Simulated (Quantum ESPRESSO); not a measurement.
# AgI (F-43m) in Quantum ESPRESSO: further runs, part 2 of 2

Quantum ESPRESSO 7.5. The steps go on from the part before.

### 5 Single point, LDA, 32.55 Å³/atom

Input file pw.in:

```
&CONTROL
  calculation = 'scf'
  prefix = 'pwscf'
  outdir = './tmp'
  pseudo_dir = './pseudo'
  tprnfor = .true.
  tstress = .true.
  disk_io = 'nowf'
/
&SYSTEM
  ibrav = 0
  nat = 2
  ntyp = 2
  ecutwfc = 86
  nbnd = 20
  occupations = 'smearing'
  smearing = 'fd'
  degauss = 0.00367493
/
&ELECTRONS
  conv_thr = 4d-10
  electron_maxstep = 120
  mixing_beta = 0.5
/
ATOMIC_SPECIES
I    126.9045 I.upf
Ag   107.8682 Ag.upf
CELL_PARAMETERS angstrom
   0.0000000000    3.1927581514    3.1927581514
   3.1927581514    0.0000000000    3.1927581514
   3.1927581514    3.1927581514    0.0000000000
ATOMIC_POSITIONS crystal
I      0.7500000000    0.7500000000    0.7500000000
Ag     0.0000000000    0.0000000000    0.0000000000
K_POINTS automatic
7 7 7 0 0 0
```

Run with:

```console
$ OMP_NUM_THREADS=1 pw.x -in pw.in > pw.out
```

The run converged. Its results:

- Free energy: -4571.8384 eV
- Pressure: -0.6 GPa
- Band gap on the k mesh: 1.05 eV, direct

Caveat: spin-orbit coupling is left out, which moves the levels of the heavy elements.

### 6 Single point, LDA, 33.22 Å³/atom

Edit pw.in of step 5 so:

```diff
@@ -28,5 +28,5 @@
 CELL_PARAMETERS angstrom
-   0.0000000000    3.1927581514    3.1927581514
-   3.1927581514    0.0000000000    3.1927581514
-   3.1927581514    3.1927581514    0.0000000000
+   0.0000000000    3.2147778690    3.2147778690
+   3.2147778690    0.0000000000    3.2147778690
+   3.2147778690    3.2147778690    0.0000000000
 ATOMIC_POSITIONS crystal
```

Potentials or basis: PseudoDojo 0.4.1 SR LDA standard.

Run with:

```console
$ OMP_NUM_THREADS=1 pw.x -in pw.in > pw.out
```

It converged, with:

```
Free energy            : -4571.8305 eV
Pressure               : -1.3 GPa
Band gap on the k mesh : 1.05 eV, direct
```

Caveat: spin-orbit coupling is left out, which moves the levels of the heavy elements.

### 7 Single point, LDA, 33.90 Å³/atom

Edit pw.in of step 6 so:

```diff
@@ -28,5 +28,5 @@
 CELL_PARAMETERS angstrom
-   0.0000000000    3.2147778690    3.2147778690
-   3.2147778690    0.0000000000    3.2147778690
-   3.2147778690    3.2147778690    0.0000000000
+   0.0000000000    3.2365000000    3.2365000000
+   3.2365000000    0.0000000000    3.2365000000
+   3.2365000000    3.2365000000    0.0000000000
 ATOMIC_POSITIONS crystal
```

Run with:

```console
$ OMP_NUM_THREADS=1 pw.x -in pw.in > pw.out
```

Results (log left out):

* Free energy: -4571.8168 eV
* Pressure: -2.0 GPa
* Band gap on the k mesh: 1.05 eV, direct

Caveat: spin-orbit coupling is left out, which moves the levels of the heavy elements.

### 8 Single point, LDA, 34.58 Å³/atom

Edit pw.in of step 7 so:

```diff
@@ -28,5 +28,5 @@
 CELL_PARAMETERS angstrom
-   0.0000000000    3.2365000000    3.2365000000
-   3.2365000000    0.0000000000    3.2365000000
-   3.2365000000    3.2365000000    0.0000000000
+   0.0000000000    3.2579343995    3.2579343995
+   3.2579343995    0.0000000000    3.2579343995
+   3.2579343995    3.2579343995    0.0000000000
 ATOMIC_POSITIONS crystal
```

Run with:

```console
$ OMP_NUM_THREADS=1 pw.x -in pw.in > pw.out
```

It converged, with:

```
Free energy            : -4571.7980 eV
Pressure               : -2.5 GPa
Band gap on the k mesh : 1.05 eV, direct
```

Caveat: spin-orbit coupling is left out, which moves the levels of the heavy elements.

### 9 Single point, LDA, 35.26 Å³/atom

Edit pw.in of step 8 so:

```diff
@@ -28,5 +28,5 @@
 CELL_PARAMETERS angstrom
-   0.0000000000    3.2579343995    3.2579343995
-   3.2579343995    0.0000000000    3.2579343995
-   3.2579343995    3.2579343995    0.0000000000
+   0.0000000000    3.2790904105    3.2790904105
+   3.2790904105    0.0000000000    3.2790904105
+   3.2790904105    3.2790904105    0.0000000000
 ATOMIC_POSITIONS crystal
```

Potentials or basis: PseudoDojo 0.4.1 SR LDA standard.

Run with:

```console
$ OMP_NUM_THREADS=1 pw.x -in pw.in > pw.out
```

Results (log left out):

* Free energy: -4571.7746 eV
* Pressure: -3.0 GPa
* Band gap on the k mesh: 1.05 eV, direct

Caveat: spin-orbit coupling is left out, which moves the levels of the heavy elements.

### 10 Single point, LDA, 35.94 Å³/atom

Edit pw.in of step 9 so:

```diff
@@ -28,5 +28,5 @@
 CELL_PARAMETERS angstrom
-   0.0000000000    3.2790904105    3.2790904105
-   3.2790904105    0.0000000000    3.2790904105
-   3.2790904105    3.2790904105    0.0000000000
+   0.0000000000    3.2999768998    3.2999768998
+   3.2999768998    0.0000000000    3.2999768998
+   3.2999768998    3.2999768998    0.0000000000
 ATOMIC_POSITIONS crystal
```

Run with:

```console
$ OMP_NUM_THREADS=1 pw.x -in pw.in > pw.out
```

Results (log left out):

| Quantity | Value |
| --- | --- |
| Free energy | -4571.7473 eV |
| Pressure | -3.5 GPa |
| Band gap on the k mesh | 1.06 eV, direct |

Caveat: spin-orbit coupling is left out, which moves the levels of the heavy elements.

### 11 Equation of state, LDA

No new run: the results of the series are fitted here.

Results:

```
Equilibrium volume                      : 32.11 Å³/atom
Bulk modulus                            : 41 GPa
Pressure derivative of the bulk modulus : 5.3
```

Energy against volume, from the lowest point:
| volume (Å³/atom) | energy (meV/atom) |
| --- | --- |
| 31.868 | 0.00 |
| 32.546 | 0.52 |
| 33.224 | 4.42 |
| 33.902 | 11.28 |
| 34.580 | 20.72 |
| 35.258 | 32.41 |
| 35.936 | 46.06 |

Spin-orbit coupling is left out, which matters for the levels of I. LDA usually gives volumes a few per cent too small.

### 12 Band structure, PBEsol

Edit pw.in of step 10 so:

```diff
@@ -7,3 +7,3 @@
   tstress = .true.
-  disk_io = 'nowf'
+  disk_io = 'low'
 /
@@ -13,3 +13,3 @@
   ntyp = 2
-  ecutwfc = 86
+  ecutwfc = 82
   nbnd = 20
@@ -28,5 +28,5 @@
 CELL_PARAMETERS angstrom
-   0.0000000000    3.2999768998    3.2999768998
-   3.2999768998    0.0000000000    3.2999768998
-   3.2999768998    3.2999768998    0.0000000000
+   0.0000000000    3.2365000000    3.2365000000
+   3.2365000000    0.0000000000    3.2365000000
+   3.2365000000    3.2365000000    0.0000000000
 ATOMIC_POSITIONS crystal
```

Input file bands.in:

```
&CONTROL
  calculation = 'bands'
  prefix = 'pwscf'
  outdir = './tmp'
  pseudo_dir = './pseudo'
  disk_io = 'low'
  verbosity = 'high'
/
&SYSTEM
  ibrav = 0
  nat = 2
  ntyp = 2
  ecutwfc = 82
  nbnd = 20
  occupations = 'smearing'
  smearing = 'fd'
  degauss = 0.00367493
/
&ELECTRONS
  conv_thr = 1d-08
  electron_maxstep = 120
  mixing_beta = 0.5
  diago_full_acc = .true.
/
ATOMIC_SPECIES
I    126.9045 I.upf
Ag   107.8682 Ag.upf
CELL_PARAMETERS angstrom
   0.0000000000    3.2365000000    3.2365000000
   3.2365000000    0.0000000000    3.2365000000
   3.2365000000    3.2365000000    0.0000000000
ATOMIC_POSITIONS crystal
I      0.7500000000    0.7500000000    0.7500000000
Ag     0.0000000000    0.0000000000    0.0000000000
K_POINTS crystal
60
 0.0000000000  0.0000000000  0.0000000000 1
 0.0625000000  0.0000000000  0.0625000000 1
 0.1250000000  0.0000000000  0.1250000000 1
 0.1875000000  0.0000000000  0.1875000000 1
 0.2500000000  0.0000000000  0.2500000000 1
 0.3125000000  0.0000000000  0.3125000000 1
 0.3750000000  0.0000000000  0.3750000000 1
 0.4375000000  0.0000000000  0.4375000000 1
 0.5000000000  0.0000000000  0.5000000000 1
 0.5000000000  0.0625000000  0.5625000000 1
 0.5000000000  0.1250000000  0.6250000000 1
 0.5000000000  0.1875000000  0.6875000000 1
 0.5000000000  0.2500000000  0.7500000000 1
 0.4375000000  0.3125000000  0.7500000000 1
 0.3750000000  0.3750000000  0.7500000000 1
 0.3375000000  0.3375000000  0.6750000000 1
 0.3000000000  0.3000000000  0.6000000000 1
 0.2625000000  0.2625000000  0.5250000000 1
 0.2250000000  0.2250000000  0.4500000000 1
 0.1875000000  0.1875000000  0.3750000000 1
 0.1500000000  0.1500000000  0.3000000000 1
 0.1125000000  0.1125000000  0.2250000000 1
 0.0750000000  0.0750000000  0.1500000000 1
 0.0375000000  0.0375000000  0.0750000000 1
 0.0000000000  0.0000000000  0.0000000000 1
 0.0625000000  0.0625000000  0.0625000000 1
 0.1250000000  0.1250000000  0.1250000000 1
 0.1875000000  0.1875000000  0.1875000000 1
 0.2500000000  0.2500000000  0.2500000000 1
 0.3125000000  0.3125000000  0.3125000000 1
 0.3750000000  0.3750000000  0.3750000000 1
 0.4375000000  0.4375000000  0.4375000000 1
 0.5000000000  0.5000000000  0.5000000000 1
 0.5250000000  0.4500000000  0.5250000000 1
 0.5500000000  0.4000000000  0.5500000000 1
 0.5750000000  0.3500000000  0.5750000000 1
 0.6000000000  0.3000000000  0.6000000000 1
 0.6250000000  0.2500000000  0.6250000000 1
 0.5833333333  0.2500000000  0.6666666667 1
 0.5416666667  0.2500000000  0.7083333333 1
 0.5000000000  0.2500000000  0.7500000000 1
 0.5000000000  0.2857142857  0.7142857143 1
 0.5000000000  0.3214285714  0.6785714286 1
 0.5000000000  0.3571428571  0.6428571429 1
 0.5000000000  0.3928571429  0.6071428571 1
 0.5000000000  0.4285714286  0.5714285714 1
 0.5000000000  0.4642857143  0.5357142857 1
 0.5000000000  0.5000000000  0.5000000000 1
 0.4821428571  0.4821428571  0.5357142857 1
 0.4642857143  0.4642857143  0.5714285714 1
 0.4464285714  0.4464285714  0.6071428571 1
 0.4285714286  0.4285714286  0.6428571429 1
 0.4107142857  0.4107142857  0.6785714286 1
 0.3928571429  0.3928571429  0.7142857143 1
 0.3750000000  0.3750000000  0.7500000000 1
 0.6250000000  0.2500000000  0.6250000000 1
 0.5937500000  0.1875000000  0.5937500000 1
 0.5625000000  0.1250000000  0.5625000000 1
 0.5312500000  0.0625000000  0.5312500000 1
 0.5000000000  0.0000000000  0.5000000000 1
```

Potentials or basis: PseudoDojo 0.4.1 SR PBEsol standard.

Run with:

```console
$ OMP_NUM_THREADS=1 pw.x -in pw.in > pw.out
$ OMP_NUM_THREADS=1 pw.x -in bands.in > bands.out
```

The run converged. Its results:

```
Free energy             : -4567.7808 eV
Pressure                : -0.3 GPa
Band gap on the k mesh  : 1.20 eV, direct
Band gap along the path : 1.20 eV, direct
```

Levels at the corners of the path, in eV from the valence-band top:
```csv
point,band 9,band 10,band 11,band 12,band 13,band 14,band 15,band 16,band 17,band 18
Γ,-3.11,-3.11,0.00,0.00,0.00,1.20,5.68,5.68,5.68,8.90
X,-3.02,-2.99,-2.65,-1.83,-1.83,3.46,3.77,8.41,9.65,9.65
W,-3.18,-2.89,-2.78,-2.21,-1.67,4.73,5.11,6.32,6.97,10.01
K,-3.10,-3.08,-2.83,-2.05,-1.46,3.83,4.93,7.58,8.03,8.35
Γ,-3.11,-3.11,0.00,0.00,0.00,1.20,5.68,5.68,5.68,8.90
L,-3.08,-3.08,-2.96,-0.74,-0.74,2.65,6.17,6.17,7.09,9.15
U,-3.10,-3.08,-2.83,-2.05,-1.46,3.83,4.93,7.58,8.03,8.35
W,-3.18,-2.89,-2.78,-2.21,-1.67,4.73,5.11,6.32,6.97,10.01
L,-3.08,-3.08,-2.96,-0.74,-0.74,2.65,6.17,6.17,7.09,9.15
K,-3.10,-3.08,-2.83,-2.05,-1.46,3.83,4.93,7.58,8.03,8.35
U,-3.10,-3.08,-2.83,-2.05,-1.46,3.83,4.93,7.58,8.03,8.35
X,-3.02,-2.99,-2.65,-1.83,-1.83,3.46,3.77,8.41,9.65,9.65
```

Caveat: spin-orbit coupling is left out, which moves the levels of the heavy elements.

### 13 Overview

| task | level | potentials or basis | spin | cutoff (eV) | form of the LDA correlation | gap on the mesh (eV) | pressure (GPa) |
| --- | --- | --- | --- | --- | --- | --- | --- |
| band structure | PBE | PseudoDojo 0.4 FR PBE standard | SOC, no magnetisation | 1116 | - | 1.11 | 2.3 |
| band structure | LDA | PseudoDojo 0.4.1 SR LDA standard | off | 1170 | PW92 | 1.05 | -2.0 |
| equation of state | LDA | PseudoDojo 0.4.1 SR LDA standard | off | 1170 | PW92 | - | - |
| band structure | PBEsol | PseudoDojo 0.4.1 SR PBEsol standard | off | 1116 | - | 1.20 | -0.3 |

Alike in all rows: cell as given; k mesh 7 × 7 × 7; smearing fermi-dirac 0.05 eV.

Caveats: spin-orbit coupling is left out, which moves the levels of the heavy elements (some runs).

Total energies depend on the potentials used, so only differences within one code and one set of settings carry meaning.
